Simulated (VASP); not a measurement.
Here is a VASP 6.6.1 calculation.

File INCAR:

```
SYSTEM = Na3P
PREC = Accurate
ENCUT = 520
EDIFF = 1E-7
ISMEAR = 1
SIGMA = 0.0619
LREAL = .False.
LASPH = .True.
NELM = 80
ALGO = Fast
ISIF = 2
LWAVE = .False.
LCHARG = .True.
GGA = PE
LELF = .True.
LVHAR = .True.
NBANDS = 36
```

Contents of KPOINTS:

```
Automatic mesh
0
Gamma
  4 4 2
  0 0 0
```

The input POSCAR:

```
Na3P
1.0
    2.4704420000      4.2789260000      0.0000000000
   -2.4704420000      4.2789260000      0.0000000000
    0.0000000000      0.0000000000      8.7690910000
Na P
6 2
Direct
   -0.0107422651      0.0225185846      0.2565758526
    0.0161768816     -0.0151584017      0.7593966125
    0.3467012389      0.3149664319      0.5764381964
    0.6809320027      0.6728549055      0.0792216662
    0.3160535081      0.3530938434      0.9147187548
    0.6629518420      0.6518012058      0.4124931535
    0.3233916318      0.3480090889      0.2459990437
    0.6615669268      0.6539982407      0.7472424451
```

Potentials or basis: VASP PAW PBE potentials, release 64 (Na_pv, P).

Launch:

```sh
$ cat potpaw_PBE.64/Na_pv/POTCAR potpaw_PBE.64/P/POTCAR > POTCAR
$ mpirun -np 1 vasp_std > vasp.out
```

Q: What does it give for the largest force?

A: 0.309 eV/Å.

Q: What does it give for the pressure?

A: 0.6 GPa.

Stress tensor (GPa, compression positive):
```
 0.78 -0.19 -0.14
-0.19  0.36 -0.14
-0.14 -0.14  0.61
```

Cost: the PBE single point behind this (8 atoms in its input) needed 2.4 min (wall time) on one MPI rank of Intel Xeon Platinum 8488C (Sapphire Rapids). The host was shared with other jobs.
